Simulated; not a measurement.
# MgBr₂ (P-3m1), a sublattice moved along a line

Method: DFT PBEsol, scalar-relativistic, plane waves, PAW. Settings: plane waves to 420 eV, k-mesh 9×9×4 (Γ-centred), Gaussian smearing 0.05 eV. No spin polarisation. Energies are free energies at this smearing, counted from the undisturbed cell; pressure is positive in compression.

The starting cell (as given, not relaxed at this level; it stands at -0.9 GPa):

```
Mg Br
1.0
     3.81000    0.00000    0.00000
    -1.90500    3.29956    0.00000
     0.00000    0.00000    6.26000
Mg Br
1 2
Direct
  0.00000 0.00000 0.00000
  0.33333 0.66667 0.25000
  0.66667 0.33333 0.75000
```

The cell holds layers and no dispersion correction was added, so their binding is poorly described.

Every Mg atom is moved by x along the Cartesian unit vector (-0.706, -0.407, 0.580); the cell and all other atoms stay fixed.

```csv
x (Å),ΔE (meV/cell)
-0.2000,85.9
-0.1000,20.5
0.0000,0.0
0.0250,1.3
0.0500,5.1
0.0750,11.4
0.1250,32.3
0.1500,47.0
0.1750,64.8
```

Predict the pressure (GPa) at each point.

| x (Å) | pressure (GPa) |
| --- | --- |
| -0.2000 | -0.4 |
| -0.1000 | -0.8 |
| 0.0000 | -0.9 |
| 0.0250 | -0.9 |
| 0.0500 | -0.9 |
| 0.0750 | -0.9 |
| 0.1250 | -0.7 |
| 0.1500 | -0.6 |
| 0.1750 | -0.5 |

Cost: 9 of the runs behind this (PBEsol single point; inputs of 3 atoms) took 2.7 to 12 s of wall time each (median 12 s), on one thread of Arm Neoverse V1 (where recorded). Launch command of the longest: `dft run input.yaml --threads 1 --pin off --max-ram 1228MiB --backend cpu --events-out ev --progress --plain --runs-dir out`. Some hosts were shared, and the program was a development build.
